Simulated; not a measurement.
ZnPd: what changed settings do

The reference input for the program (plane-wave DFT with PAW):

```yaml
crystal:
  lattice:
    - [2.8910708883, 0.0, 0.0]
    - [0.0, 2.8910708883, 0.0]
    - [0.0, 0.0, 3.34912441]
  atoms:
    - { symbol: Zn, position: [0.5, 0.5, 0.5] }
    - { symbol: Pd, position: [0.0, 0.0, 0.0] }
basis:
  ecutwfc: 420
kpoints:
  mp_grid: { grid: [6, 6, 4] }
hamiltonian:
  xc: pbe
scf:
  occupations: { method: gaussian, width: 0.1 }
output:
  forces: true
  stress: true
  eigenvalues: true
```

Command:

```bash
dft run input.yaml --threads 1 --pin off --max-ram 1331MiB --backend cpu --events-out ev --progress --plain --runs-dir out
```

The run converges in 6 SCF iterations on 30 irreducible k-points: pressure 4.44 GPa, no gap.

Settings here are deliberately varied, not converged. Each trial's input is given as a difference from the reference's; energies are extrapolated to zero smearing where there is one, and pressure is positive in compression. Charged cells sit in a uniform background, and their pressures hang on that convention.

Question: Trial 1:

```diff
 crystal:
   lattice:
-    - [2.8910708883, 0.0, 0.0]
-    - [0.0, 2.8910708883, 0.0]
-    - [0.0, 0.0, 3.34912441]
+    - [2.8910708883, 0.0, 0.0]
+    - [0.0, 2.8910708883, 0.0]
+    - [2.8910708883, 2.8910708883, 0.0]
 hamiltonian:
-  xc: pbe
+  xc: pw92
 scf:
+  max_iter: 91
```

What happens?

Answer: The program refuses the input:

```text
Error: invalid value for `crystal.lattice`: the lattice is degenerate (Ω = 0 Å³): its volume is under 1e-10 Å³
```

Next try, with these keys changed back:

```diff
 crystal:
   lattice:
-    - [2.8910708883, 0.0, 0.0]
-    - [0.0, 2.8910708883, 0.0]
-    - [2.8910708883, 2.8910708883, 0.0]
+    - [2.8910708883, 0.0, 0.0]
+    - [0.0, 2.8910708883, 0.0]
+    - [0.0, 0.0, 3.34912441]
```

The run converges in 6 SCF iterations on 30 irreducible k-points: pressure -8.93 GPa, no gap.

Question: Trial 2:

```diff
+total_charge: 1
 scf:
+  n_extra_bands: 30
```

What does the program give?

Answer: The run converges in 8 SCF iterations on 30 irreducible k-points: pressure 4.96 GPa (with the neutralising background of the charged cell), no gap.

Question: Trial 3 (volume scaled):

```diff
 crystal:
   lattice:
-    - [2.8910708883, 0.0, 0.0]
-    - [0.0, 2.8910708883, 0.0]
-    - [0.0, 0.0, 3.34912441]
+    - [2.8833407153, 0.0, 0.0]
+    - [0.0, 2.8833407153, 0.0]
+    - [0.0, 0.0, 3.3401694892]
 basis:
+  ecutrho_ratio: 3
```

How does this run end?

Answer: The run converges in 6 SCF iterations on 30 irreducible k-points: energy 3.47 meV per atom above the reference, pressure 5.80 GPa, no gap. It warns that the density cutoff lies under the recommended one.

Question: Trial 4 (one atom moved):

```diff
 crystal:
   atoms:
-    - { symbol: Pd, position: [0.0, 0.0, 0.0] }
+    - { symbol: Pd, position: [0.0, 0.0691785182, 0.0] }
-basis:
-  ecutwfc: 420
+basis: {}
 kpoints:
-  mp_grid: { grid: [6, 6, 4] }
+  mp_grid: { grid: [2, 2, 2] }
 hamiltonian:
-  xc: pbe
+  xc: blyp
 scf:
+  max_iter: 80
+  convergence: { dr2_threshold: "1e-8 eV" }
+  self_checks: high
 output:
+  populations: true
```

What happens?

Answer: The run converges in 9 SCF iterations on 8 irreducible k-points: pressure 24.52 GPa, largest force 0.708 eV/Å, no gap. It warns that the SCF threshold is loose for the stress. Forces of BLYP on these PAW sets can be off by 10 %.

Question: Trial 5:

```diff
 hamiltonian:
+  hubbard: { sites: [{ species: Pd, l: d, u_eff: 5.6 }] }
```

How does this run end?

Answer: The run converges in 8 SCF iterations on 30 irreducible k-points: pressure 4.48 GPa, no gap. It warns that the count of filled bands differs between k-points. Under a U the state reached may not be the lowest.

Question: Trial 6:

```diff
 basis:
-  ecutwfc: 420
+  ecutwfc: "30 Ry"
 scf:
+  n_extra_bands: 8
+  mixing: { ndim: 12, q_tf: 0.55 }
+  max_iter: 100
```

How does this run end?

Answer: The run converges in 6 SCF iterations on 30 irreducible k-points: energy 0.42 meV per atom above the reference, pressure 4.45 GPa, no gap. It warns that the cutoff lies under the recommended one, 420 eV for these potentials.

Question: Trial 7:

```diff
 crystal:
   atoms:
-    - { symbol: Pd, position: [0.0, 0.0, 0.0] }
+    - { symbol: Pd, position: [0.0, 0.0, 0.0], spin: -0.1 }
+total_charge: 0.5
-basis:
-  ecutwfc: 420
+basis: {}
 kpoints:
-  mp_grid: { grid: [6, 6, 4] }
+  mp_grid: { kspacing: 1.0 }
 hamiltonian:
-  xc: pbe
+  xc: pbesol
 scf:
+  lower_state_search: "off"
 output:
+  populations: true
+magnetization:
+  spin_polarized: true
```

How does this run end?

Answer: The run converges in 18 SCF iterations on 6 irreducible k-points: pressure -3.11 GPa (with the neutralising background of the charged cell), no gap, cell moment 0.00 μB. It warns that the starting moments were lost.

Question: Trial 8:

```diff
 kpoints:
-  mp_grid: { grid: [6, 6, 4] }
+  mp_grid: { grid: [-2, 2, 2] }
 scf:
-  occupations: { method: gaussian, width: 0.1 }
+  occupations: { method: tetrahedron }
+  mixing: { beta: 0.16, ndim: 3 }
+  initial_density: { chi_scale: 0, normalization: atom }
+  max_iter: 74
```

What does the program give?

Answer: The program refuses the input:

```text
Error: YAML parse error: error: line 12 column 21: invalid u32
```

Next try, with these keys changed back:

```diff
 kpoints:
-  mp_grid: { grid: [-2, 2, 2] }
+  mp_grid: { grid: [6, 6, 4] }
```

The run converges in 12 SCF iterations on 30 irreducible k-points: energy 15.2 meV per atom above the reference, pressure 4.67 GPa, no gap. It warns that the printed bands weren't solved further after the SCF; that forces and stress under tetrahedra may miss the energy's slope.

Question: Trial 9:

```diff
+total_charge: 0.25
 basis:
-  ecutwfc: 420
+  ecutwfc: 210
 kpoints:
-  mp_grid: { grid: [6, 6, 4] }
+  mp_grid: { kspacing: 0.34 }
 scf:
-  occupations: { method: gaussian, width: 0.1 }
+  occupations: { method: gaussian, width: "0.01 Ry" }
+  eigensolver: { kind: davidson, full_accuracy: true }
+  max_iter: 83
```

What does the program give?

Answer: The run converges in 7 SCF iterations on 40 irreducible k-points: pressure -2.81 GPa (with the neutralising background of the charged cell) (unreliable at so low a cutoff), no gap. It warns that the cutoff lies under the recommended one, 420 eV for these potentials.

Question: Trial 10:

```diff
-basis:
-  ecutwfc: 420
+basis: {}
 kpoints:
-  mp_grid: { grid: [6, 6, 4] }
+  mp_grid: { grid: [4, 4, 4] }
 scf:
+  max_iter: 80
+  convergence: { dr2_threshold: "1e-5 eV" }
```

What happens?

Answer: The run converges in 6 SCF iterations on 18 irreducible k-points: energy 52.6 meV per atom above the reference, pressure 4.78 GPa, no gap. It warns that the SCF threshold is loose for the forces; that the SCF threshold is loose for the stress.

Timing: 11 of the runs behind this (inputs of 2 atoms) needed 1.9 to 5.2 s of wall time each (median 2.9 s), on one thread (processor not recorded). For example: BLYP single point, 2.1 s; PBE single point (7 runs), 1.9 to 4.3 s each; PBEsol single point, 3.8 s; PBE+U single point, 5.2 s. This isn't a like-for-like benchmark. The program was a development build.
